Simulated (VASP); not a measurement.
SnAs:

```xyz
2
Lattice="0.0000 2.8405 2.8405 2.8405 0.0000 2.8405 2.8405 2.8405 0.0000" Properties=species:S:1:pos:R:3 pbc="T T T"
Sn    0.0000    0.0000    0.0000
As    2.8405    2.8405    2.8405
```

- Program: VASP 6.6.1
- Task: single point
- Functional: PBE
- Potentials or basis: VASP PAW PBE potentials, release 64 (Sn_d, As)
- Cutoff: 520 eV
- k mesh: 8 × 8 × 8
- Occupations: fermi-dirac, width 0.05 eV
- Spin: no spin polarisation

On this cell: pressure 4.9 GPa; largest force zero by symmetry; band gap on the k mesh none (metal or under the smearing width).

The same run follows on a disturbed copy (atoms moved at random, drawn with an rms of 0.05 Å):

```
Sn As
1.0
     0.00000    2.84050    2.84050
     2.84050    0.00000    2.84050
     2.84050    2.84050    0.00000
Sn As
1 1
Direct
  0.01115 0.00113 0.99703
  0.50723 0.49538 0.49176
```

Question: What does the disturbed cell give?

Answer: The energy (extrapolated to zero smearing) moves by +1.2 meV/atom; pressure 5.0 GPa; largest force 0.096 eV/Å; band gap on the k mesh none (metal or under the smearing width).

Forces in eV/Å, atoms in the order of the input:
```
Sn  -0.061 -0.051 -0.054
As   0.061  0.051  0.054
```

Time and hardware: of two timed runs behind this (PBE single point; inputs of 2 atoms), the shorter took 20 s of wall time and the longer 3.6 min, on one MPI rank of Intel Xeon Platinum 8488C (Sapphire Rapids). Launch command: `mpirun -np 1 vasp_std > vasp.out`. The hosts were shared with other jobs.
